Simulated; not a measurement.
# NbB2 (P6/mmm): notebook

Aim: see how the results for NbB2 move with the level of theory and the settings. Levels: BLYP+D4, PBE. Tasks: relaxation of cell and atoms, single point.

Program: an electronic-structure code. These are calculated values, not measurements. Logs are shortened: lines on timing, memory, paths and dates and some standing lists are left out, and cuts for length are marked.

### 1 Starting point

It takes space group P6/mmm (No. 191, hexagonal). The conventional cell has a = 3.086 Å, b = 3.086 Å, c = 3.306 Å, α = 90.00°, β = 90.00°, γ = 120.00°. Nb (site symmetry 6/mmm) has 12 B at 2.43 Å as nearest neighbours. Around B (site symmetry -6m2) lie 3 B at 1.78 Å.

### 2 Relaxation of cell and atoms, BLYP+D4

input.yaml

```yaml
crystal:
  lattice:
    - [3.086, 0.0, 0.0]
    - [-1.543, 2.6725543961, 0.0]
    - [0.0, 0.0, 3.306]
  atoms:
    - { symbol: Nb, position: [0.0, 0.0, 0.0] }
    - { symbol: B, position: [0.6666666667, 0.3333333333, 0.5] }
    - { symbol: B, position: [0.3333333333, 0.6666666667, 0.5] }
hamiltonian:
  xc: blyp
  pseudopotentials: { kind: paw }
  dispersion: d4
kpoints:
  mp_grid: { grid: [10, 10, 8] }
scf:
  occupations: { method: fermi_dirac, width: 0.05 }
output:
  forces: true
  stress: true
relax:
  f_tol: 0.01
  max_steps: 40
  cell: { stress_tol: 0.05 }
```

Potentials or basis: built-in PAW.

Started as:

```
dft run input.yaml --threads 2 --pin off --max-ram 5632MiB --backend cpu --events-out ev --progress --plain --runs-dir out
```

Log:

```text
Warning: RAYON_NUM_THREADS=2 ignored (pool sized by the plan → 2); use --threads N
Engine: dft, x86_64-unknown-linux-gnu
Pseudopotentials: kind: paw
Pseudopotential: Nb, paw, valence charge 13, recommended cutoff 420 eV (normal), Nb.paw
Pseudopotential: B, paw, valence charge 3, recommended cutoff 420 eV (normal), B.paw
Functional definition: BLYP
  parameter beta = 0.0042
  parameter a = 0.04918
  parameter b = 0.132
  parameter c = 0.2533
  parameter d = 0.349
  exchange = b88_x(beta = beta)
  correlation = lyp_c(a = a, b = b, c = c, d = d)
Crystal: 3 atoms, lattice volume = 27.266 Å³
Basis set: ecut = 420 eV, 551 PW (Γ), exchange–correlation on 48×48×48 points (8 copies of the dense FFT grid, shifted against one another)
Bands: 14, of which v1, the nominal top of the filled ones, is band 10 counted from 1 (9 counted from 0)
Symmetry: 24 space group operations
Space group: P6/mmm (ITA 191), of the structure as read, at distance tolerance 3.0e-5 Å
k-points: 70 of 800
Non-local potential: Nb, projectors of the file, l = 0: 3, l = 1: 2, l = 2: 2, l = 3: 1
Non-local potential: B, projectors of the file, l = 0: 2, l = 1: 2, l = 2: 1
PAW form: soft (Blöchl's): semilocal exchange-correlation on the pseudo side does not see the compensation charge
PAW frozen core: Nb, regenerated for the run's functional, and the local potential with it (the file was generated under x = pbe(κ = 0.804, μ = 0.2195149727645171), c = pbe(β = 0.06672455060314922))
PAW frozen core: B, regenerated for the run's functional, and the local potential with it (the file was generated under x = pbe(κ = 0.804, μ = 0.2195149727645171), c = pbe(β = 0.06672455060314922))
PAW one-centre angular grid: Nb, 590 points (default); XC on 64 Gauss nodes
PAW one-centre angular grid: B, 110 points (default); XC on 64 Gauss nodes
Initial density: superposition of atomic densities (neutral atoms: chi_scale 0, normalization atom), corrected by the library's trained network
Initial wavefunctions: pseudopotential atomic-orbital guess
Functional: x = b88, c = lyp
SCF iter   1: F=—  HF=-4881.560634 eV  |F-HF|=—  |Δ(HF+E_count)|=         —  Δρ=1.24e-2  dr2=4.78e-2  ethr=1.77e-3  ⟨swp⟩=5.8  Hψ=5282  notcnv=0
preconditioner: auto → none  [metal: Δε(μ)=0.028 eV  Ē_g=9.354 eV  σ=0.050 eV  W_gap=0.14  n_scr=8 (ndim 8)  ℏωp=23.6 eV  f_vac=0.000  D(μ)=1.18/eV (n_scr^D=8)  sad-step TF]
SCF iter   2: F=—  HF=-4881.551262 eV  |F-HF|=—  |Δ(HF+E_count)|=   9.37e-3  Δρ=8.00e-3  dr2=2.25e-2  ethr=2.51e-4  ⟨swp⟩=2.0  Hψ=1812  notcnv=0  defer=11
SCF iter   3: F=—  HF=-4881.544536 eV  |F-HF|=—  |Δ(HF+E_count)|=   6.73e-3  Δρ=5.18e-4  dr2=3.81e-5  ethr=1.18e-4  ⟨swp⟩=2.1  Hψ=1630  notcnv=0  defer=11
SCF iter   4: F=—  HF=-4881.544543 eV  |F-HF|=—  |Δ(HF+E_count)|=   6.93e-6  Δρ=1.52e-4  dr2=5.89e-6  ethr=2.00e-7  ⟨swp⟩=2.0  Hψ=1608  notcnv=0  defer=11
SCF iter   5: F=—  HF=-4881.544544 eV  |F-HF|=—  |Δ(HF+E_count)|=   1.23e-6  Δρ=2.45e-5  dr2=1.03e-7  ethr=3.10e-8  ⟨swp⟩=2.3  Hψ=1424  notcnv=0  defer=11
SCF iter   6: F=-4881.544544 eV  HF=-4881.544544 eV  |F-HF|=3.12e-9  |Δ(HF+E_count)|=   5.91e-8  Δρ=5.86e-6  dr2=3.70e-9  ethr=5.26e-10  ⟨swp⟩=4.0  Hψ=2995  notcnv=0
SCF 1 converged in 6 iterations: F = -4881.544544 eV  dr2 = 3.70e-9
relax step   1: F+E_penalty+E_count = -4881.54454396 eV  Δ(F+E_penalty+E_count) = +0.000e0 eV  max|allowed force component| = 3.701e-16 eV/Å  Δτ_max = 0.0000 Å  P = +0.189 GPa  Ω = 27.266 Å³  (6 SCF iters, dr2 threshold 1.00e-7 eV, accepted)
Crystal: 3 atoms, lattice volume = 27.317 Å³
Initial density: handed on by an earlier stage of this run
Initial wavefunctions: those handed on with the density
iter 1 solved again at ethr=3.18e-7 eV; its pass at ethr=3.10e-3 eV (dr2=6.04e-5 eV) is discarded
SCF iter   1: F=—  HF=-4881.544952 eV  |F-HF|=—  |Δ(HF+E_count)|=         —  Δρ=5.39e-4  dr2=8.70e-5  ethr=3.18e-7  ⟨swp⟩=2.6  Hψ=6228  notcnv=0
preconditioner: auto → none  [metal: Δε(μ)=0.157 eV  Ē_g=9.305 eV  σ=0.050 eV  W_gap=0.47  n_scr=8 (ndim 8)  ℏωp=23.6 eV  f_vac=0.000  D(μ)=1.27/eV (n_scr^D=8)]
SCF iter   2: F=—  HF=-4881.544921 eV  |F-HF|=—  |Δ(HF+E_count)|=   3.06e-5  Δρ=2.19e-4  dr2=7.44e-6  ethr=3.18e-7  ⟨swp⟩=2.8  Hψ=1557  notcnv=0
SCF iter   3: F=—  HF=-4881.544922 eV  |F-HF|=—  |Δ(HF+E_count)|=   5.57e-7  Δρ=6.90e-5  dr2=5.08e-7  ethr=3.92e-8  ⟨swp⟩=1.4  Hψ=1133  notcnv=0
iter 4 did not close the SCF: its close was put off for the readings that it lacked (scf_convergence_deferred on its scf_iter line)
SCF iter   4: F=-4881.544922 eV  HF=-4881.544922 eV  |F-HF|=2.46e-11  |Δ(HF+E_count)|=   1.98e-7  Δρ=4.11e-6  dr2=2.80e-9  ethr=2.67e-9  ⟨swp⟩=2.4  Hψ=1510  notcnv=0
iter 5 did not close the SCF: its close was put off for the readings that it lacked (scf_convergence_deferred on its scf_iter line)
SCF iter   5: F=-4881.544922 eV  HF=-4881.544922 eV  |F-HF|=1.36e-10  |Δ(HF+E_count)|=  9.39e-10  Δρ=1.09e-6  dr2=1.11e-10  ethr=1.47e-11  ⟨swp⟩=2.7  Hψ=1653  notcnv=0
SCF iter   6: F=-4881.544922 eV  HF=-4881.544922 eV  |F-HF|=9.09e-13  |Δ(HF+E_count)|=  1.57e-10  Δρ=8.90e-8  dr2=1.17e-12  ethr=1.00e-12  ⟨swp⟩=1.0  Hψ=2633  notcnv=0
SCF 2 converged in 6 iterations: F = -4881.544922 eV  dr2 = 1.17e-12
relax step   2: F+E_penalty+E_count = -4881.54492183 eV  Δ(F+E_penalty+E_count) = -3.779e-4 eV  max|allowed force component| = 4.441e-16 eV/Å  Δτ_max = 0.0000 Å  P = -0.228 GPa  Ω = 27.317 Å³  energy of the carried Pulay correction = -8.001e-5 eV  (6 SCF iters, dr2 threshold 3.00e-7 eV, accepted)
Crystal: 3 atoms, lattice volume = 27.294 Å³
iter 1 solved again at ethr=1.17e-7 eV; its pass at ethr=3.10e-3 eV (dr2=2.22e-5 eV) is discarded
SCF iter   1: F=—  HF=-4881.544994 eV  |F-HF|=—  |Δ(HF+E_count)|=         —  Δρ=2.23e-4  dr2=2.23e-5  ethr=1.17e-7  ⟨swp⟩=2.1  Hψ=5995  notcnv=0
preconditioner: auto → none  [insulator: Δε(μ)=0.168 eV  Ē_g=9.313 eV  σ=0.050 eV  W_gap=0.51  n_scr=8 (ndim 8)  ℏωp=23.6 eV  f_vac=0.000  D(μ)=1.26/eV (n_scr^D=8)  ε∞_Penn≈7.4]
SCF iter   2: F=—  HF=-4881.544979 eV  |F-HF|=—  |Δ(HF+E_count)|=   1.53e-5  Δρ=8.83e-5  dr2=3.26e-6  ethr=1.17e-7  ⟨swp⟩=1.4  Hψ=1074  notcnv=0
iter 3 did not close the SCF: its close was put off for the readings that it lacked (scf_convergence_deferred on its scf_iter line)
SCF iter   3: F=-4881.544978 eV  HF=-4881.544978 eV  |F-HF|=2.09e-8  |Δ(HF+E_count)|=   9.76e-7  Δρ=1.08e-5  dr2=4.00e-8  ethr=1.71e-8  ⟨swp⟩=1.6  Hψ=1091  notcnv=0
iter 4 did not close the SCF: its close was put off for the readings that it lacked (scf_convergence_deferred on its scf_iter line)
SCF iter   4: F=-4881.544978 eV  HF=-4881.544978 eV  |F-HF|=5.03e-10  |Δ(HF+E_count)|=   7.40e-9  Δρ=1.82e-6  dr2=3.21e-10  ethr=2.10e-10  ⟨swp⟩=2.1  Hψ=1273  notcnv=0
iter 5 did not close the SCF: its close was put off for the readings that it lacked (scf_convergence_deferred on its scf_iter line)
SCF iter   5: F=-4881.544978 eV  HF=-4881.544978 eV  |F-HF|=6.37e-12  |Δ(HF+E_count)|=  5.36e-10  Δρ=5.05e-7  dr2=4.66e-11  ethr=1.69e-12  ⟨swp⟩=2.1  Hψ=1645  notcnv=0
SCF iter   6: F=-4881.544978 eV  HF=-4881.544978 eV  |F-HF|=1.82e-12  |Δ(HF+E_count)|=  2.91e-11  Δρ=5.38e-8  dr2=1.00e-12  ethr=1.00e-12  ⟨swp⟩=1.0  Hψ=2541  notcnv=0
SCF 3 converged in 6 iterations: F = -4881.544978 eV  dr2 = 1.00e-12
relax step   3: F+E_penalty+E_count = -4881.54497787 eV  Δ(F+E_penalty+E_count) = -5.604e-5 eV  max|allowed force component| = 5.058e-16 eV/Å  Δτ_max = 0.0000 Å  P = +0.031 GPa  Ω = 27.294 Å³  energy of the carried Pulay correction = -4.461e-5 eV  (6 SCF iters, dr2 threshold 2.10e-7 eV, accepted)
Initial wavefunctions: pseudopotential atomic-orbital guess (no wavefunctions were taken with the density)
iter 1 solved again at ethr=4.67e-8 eV; its pass at ethr=3.10e-3 eV (dr2=8.87e-6 eV) is discarded
SCF iter   1: F=—  HF=-4881.545033 eV  |F-HF|=—  |Δ(HF+E_count)|=         —  Δρ=2.27e-5  dr2=7.99e-9  ethr=4.67e-8  ⟨swp⟩=2.9  Hψ=7727  notcnv=0
preconditioner: auto → none  [insulator: Δε(μ)=0.169 eV  Ē_g=9.312 eV  σ=0.050 eV  W_gap=0.52  n_scr=8 (ndim 8)  ℏωp=23.6 eV  f_vac=0.000  D(μ)=1.26/eV (n_scr^D=8)  ε∞_Penn≈7.4]
SCF iter   2: F=—  HF=-4881.545023 eV  |F-HF|=—  |Δ(HF+E_count)|=   1.01e-5  Δρ=1.16e-5  dr2=2.23e-9  ethr=4.20e-11  ⟨swp⟩=2.0  Hψ=1633  notcnv=0
SCF iter   3: F=—  HF=-4881.545023 eV  |F-HF|=—  |Δ(HF+E_count)|=   1.74e-7  Δρ=7.25e-7  dr2=1.49e-10  ethr=1.17e-11  ⟨swp⟩=2.0  Hψ=1520  notcnv=0
iter 4 did not close the SCF: its close was put off for the readings that it lacked (scf_convergence_deferred on its scf_iter line)
SCF iter   4: F=-4881.545023 eV  HF=-4881.545023 eV  |F-HF|=3.27e-11  |Δ(HF+E_count)|=  4.55e-11  Δρ=2.81e-7  dr2=1.73e-11  ethr=1.00e-12  ⟨swp⟩=2.4  Hψ=1473  notcnv=0
iter 5 did not close the SCF: its close was put off for the readings that it lacked (scf_convergence_deferred on its scf_iter line)
SCF iter   5: F=-4881.545023 eV  HF=-4881.545023 eV  |F-HF|=1.82e-12  |Δ(HF+E_count)|=  4.27e-11  Δρ=6.43e-8  dr2=1.82e-12  ethr=1.00e-12  ⟨swp⟩=1.0  Hψ=980  notcnv=0
iter 6 did not close the SCF: its close was put off for the readings that it lacked (scf_convergence_deferred on its scf_iter line)
SCF iter   6: F=-4881.545023 eV  HF=-4881.545023 eV  |F-HF|=9.09e-13  |Δ(HF+E_count)|=  9.09e-13  Δρ=2.26e-8  dr2=1.71e-13  ethr=1.00e-12  ⟨swp⟩=1.0  Hψ=980  notcnv=0
iter 7 did not close the SCF: its close was put off for the readings that it lacked (scf_convergence_deferred on its scf_iter line)
SCF iter   7: F=-4881.545023 eV  HF=-4881.545023 eV  |F-HF|=1.82e-12  |Δ(HF+E_count)|=  9.09e-13  Δρ=7.65e-9  dr2=2.41e-14  ethr=1.00e-12  ⟨swp⟩=1.0  Hψ=980  notcnv=0
SCF iter   8: F=-4881.545023 eV  HF=-4881.545023 eV  |F-HF|=1.82e-12  |Δ(HF+E_count)|=  1.82e-12  Δρ=5.57e-10  dr2=9.84e-17  ethr=1.00e-12  ⟨swp⟩=2.3  Hψ=2935  notcnv=0
SCF 4 converged in 8 iterations: F = -4881.545023 eV  dr2 = 9.84e-17
relax step   4: F+E_penalty+E_count = -4881.54502277 eV  Δ(F+E_penalty+E_count) = -4.490e-5 eV  max|allowed force component| = 5.181e-16 eV/Å  Δτ_max = 0.0000 Å  P = +0.035 GPa  Ω = 27.294 Å³  stress off target by 3.85e-2 GPa  SCF on the basis re-selected at this cell (its energy is not comparable with the rows above)  (8 SCF iters)
basis re-selected at this cell: Δ(F+E_penalty+E_count) = -4.490e-5 eV, ΔP = +0.003 GPa vs the last step (what re-selecting the basis moved, of the pressure what is left beyond the Pulay correction that the steps carried, after the strain that the cell walked since its last selection, with what the two solves' SCF thresholds leave and, on support functions, any second-order correction that the steps lacked; it is no measure of the basis error at this ecutwfc). This SCF's stress stands 3.85e-2 GPa from its target on what of the cell is left free (relax.cell.stress_tol is 5.00e-2 GPa) and its largest allowed force component is 5.18e-16 eV/Å (relax.f_tol is 1.00e-2 eV/Å): within both
SCF converged after 8 iterations
Free energy (F): -4881.545023 eV
Harris-Foulkes:  -4881.545023 eV  (|F-HF|=1.82e-12)
Internal energy: -4881.535132 eV  (E = F + TS)
E sigma→0 (E₀):  -4881.540078 eV
Entropy (-TS):   -0.009890 eV (-3.297 meV/atom)
Fermi energy:    19.156361 eV
--- Per-component energies (eV) ---
  E_band       = -5.917016
  E_kinetic    = 501.293320
  E_local      = -704.178899  (includes V_loc(G=0)·N_el)
  E_nonlocal   = 142.697296
  E_hartree    = 227.107887
  E_xc         = -237.743007
  E_vxc        = -286.713072  (∫ρ·V_xc dr)
  E_paw        = -3249.755751  (= ΣΔE_a)
  E_vpaw       = -113.231443  (= ΣTr[D̂ρ^β])
  E_aug_tail   = 0.000007  (compensation charges beyond the density's cutoff)
  E_ewald      = -1558.833209
  E_disp       = -2.211109  (pairwise vdW)
  E_core_change = 0.088332  (= ΣΔE_core)
  E_smearing   = -0.009890  (= −TS)
  E_closure    = 0.000000  (closes the sum)
  Σ components = -4881.545023   (vs F -4881.545023, Δ=0.00e0)
--- Forces (eV/Å), atoms counted from 1 ---
  atom   1  Nb     0.00000000    -0.00000000     0.00000000
  atom   2  B     -0.00000000     0.00000000     0.00000000
  atom   3  B      0.00000000    -0.00000000    -0.00000000
  max |Σ_I F_I| component: 3.70e-17 eV/Å
--- Stress (GPa, compression-positive) ---
        0.032649       0.000000      -0.000000
        0.000000       0.032649      -0.000000
       -0.000000      -0.000000       0.038500
  P = ⅓ Tr σ = 0.0346 GPa (0.346 kbar)
--- Relaxed structure (3 steps of the walk, 3 accepted, 1 SCFs on fresh bases) ---
  F+E_penalty+E_count = -4881.54502277 eV   max|allowed force component| = 5.181e-16 eV/Å   (the final SCF, on the basis selected at the relaxed cell)
  cell:  # Å, volume = 27.2943 Å³
    - [3.0811402339948364, 0.0, -5.265787931630121e-34]
    - [-1.5405701169974182, 2.668345715261858, 1.2937597990862183e-19]
    - [-5.6411843492871225e-34, 1.6004051786701085e-19, 3.3198553182560455]
  atoms:
    - { symbol: Nb, position: [5.937263147239181e-35, 8.407380862816393e-35, -5.795634610449096e-70] }
    - { symbol: B, position: [0.6666666666666666, 0.3333333333333333, 0.4999999999999999] }
    - { symbol: B, position: [0.3333333333333333, 0.6666666666666666, 0.4999999999999999] }
```

It took 1.7 s on 2 threads of AMD EPYC 9R45 (Zen 5), shared host; peak memory 0.37 GiB.

Results:

```
Free energy                            : -4881.5450 eV
Relaxed volume                         : 9.10 Å³/atom
Relaxed cell                           : a = 3.081 Å, b = 3.081 Å, c = 3.320 Å, α = 90.00°, β = 90.00°, γ = 120.00°
Space group after relaxing (to 0.05 Å) : P6/mmm (No. 191)
Energy gained by relaxing              : 0.2 meV/atom
Ionic steps                            : 4
Pressure after relaxing                : 0.0 GPa
```

The path:
```tsv
step	energy change (eV)	largest force (eV/Å)	volume (Å³)
1	0.0000	0.0000	27.27
2	-0.0004	0.0000	27.32
3	-0.0004	0.0000	27.29
4	-0.0005	0.0000	27.29
```

Final structure:
```
Nb B
1.0
     3.08114    0.00000    0.00000
    -1.54057    2.66835    0.00000
     0.00000    0.00000    3.31986
Nb B
1 2
Direct
  0.00000 0.00000 0.00000
  0.66667 0.33333 0.50000
  0.33333 0.66667 0.50000
```

Caveat: the plane-wave basis is chosen anew once the cell has moved, so the energies of steps on either side of that aren't comparable; the PAW data sets come from PBE, with cores solved anew for the run's functional, which leaves a small shift of forces and pressure.

### 3 Single point, PBE

input.yaml: that of step 2 with these lines changed.

```diff
@@ -10,5 +10,4 @@
 hamiltonian:
-  xc: blyp
+  xc: pbe
   pseudopotentials: { kind: paw }
-  dispersion: d4
 kpoints:
@@ -16,3 +15,3 @@
 scf:
-  occupations: { method: fermi_dirac, width: 0.05 }
+  occupations: { method: gaussian, width: 0.029 }
 output:
@@ -20,5 +19,6 @@
   stress: true
-relax:
-  f_tol: 0.01
-  max_steps: 40
-  cell: { stress_tol: 0.05 }
+  eigenvalues: true
+  write_density: true
+  write_potential: true
+  elf: true
+  volumetric_format: npy
```

Potentials or basis: built-in PAW.

Started as:

```
dft run input.yaml --threads 2 --pin off --max-ram 5632MiB --backend cpu --events-out ev --progress --plain --runs-dir out
```

It took 0.43 s on 2 threads of AMD EPYC 9R45 (Zen 5), shared host; peak memory 0.36 GiB.

Results (log left out):

- Free energy: -4866.2914 eV
- Pressure: 6.3 GPa
- Band gap on the k mesh: none (metal or under the smearing width)

Stress tensor (GPa, compression positive):
```
6.72 0.00 0.00
0.00 6.72 0.00
0.00 0.00 5.55
```

Levels at points of the mesh, in eV from the Fermi level:
| k point | band 6 | band 7 | band 8 | band 9 | band 10 | band 11 | band 12 | band 13 |
| --- | --- | --- | --- | --- | --- | --- | --- | --- |
| (0.00, 0.00, 0.00) | -4.30 | -4.30 | -4.28 | -3.13 | 1.33 | 1.33 | 3.21 | 3.21 |
| (0.00, 0.00, -0.50) | -8.58 | -1.93 | -1.93 | -1.71 | -1.71 | -1.13 | -1.13 | 0.68 |
| (0.00, -0.50, 0.00) | -9.79 | -5.23 | -4.45 | -4.22 | 0.39 | 1.79 | 2.67 | 3.28 |
| (0.00, -0.50, -0.50) | -8.17 | -6.25 | -5.81 | -3.35 | 2.22 | 3.05 | 3.66 | 5.15 |

### 4 Single point, PBE

input.yaml: that of step 3 with these lines changed.

```diff
@@ -15,3 +15,3 @@
 scf:
-  occupations: { method: gaussian, width: 0.029 }
+  occupations: { method: gaussian, width: 0.03 }
 output:
@@ -20,5 +20 @@
   eigenvalues: true
-  write_density: true
-  write_potential: true
-  elf: true
-  volumetric_format: npy
```

Started as:

```
dft run input.yaml --threads 2 --pin off --max-ram 5632MiB --backend cpu --events-out ev --progress --plain --runs-dir out
```

It took 0.34 s on 2 threads of AMD EPYC 9R45 (Zen 5), shared host; peak memory 0.35 GiB.

It converged, with:

```
Free energy            : -4866.2914 eV
Pressure               : 6.3 GPa
Band gap on the k mesh : none (metal or under the smearing width)
```

Stress tensor (GPa, compression positive):
```
6.72 0.00 0.00
0.00 6.72 0.00
0.00 0.00 5.55
```

Levels at points of the mesh, in eV from the Fermi level:
```csv
k point,band 7,band 8,band 9,band 10,band 11,band 12
"(0.00, 0.00, 0.00)",-4.30,-4.28,-3.13,1.33,1.33,3.21
"(0.00, 0.00, -0.50)",-1.93,-1.93,-1.71,-1.71,-1.13,-1.13
"(0.00, -0.50, 0.00)",-5.23,-4.45,-4.22,0.39,1.79,2.67
"(0.00, -0.50, -0.50)",-6.25,-5.81,-3.35,2.22,3.05,3.66
```

### 5 The runs side by side

```csv
task,level,cell,smearing,gap on the mesh (eV),pressure (GPa)
relaxation of cell and atoms,BLYP+D4,relaxed,fermi-dirac 0.05 eV,-,0.0
single point,PBE,as given,gaussian 0.029 eV,none,6.3
single point,PBE,as given,gaussian 0.03 eV,none,6.3
```

Alike in all rows: potentials or basis built-in PAW; no spin polarisation; k mesh 10 × 10 × 8; cutoff (eV) 420.

Caveats: the plane-wave basis is chosen anew once the cell has moved, so the energies of steps on either side of that aren't comparable (some runs); the PAW data sets come from PBE, with cores solved anew for the run's functional, which leaves a small shift of forces and pressure (some runs).

Total energies depend on the potentials used, so only differences within one code and one set of settings carry meaning.
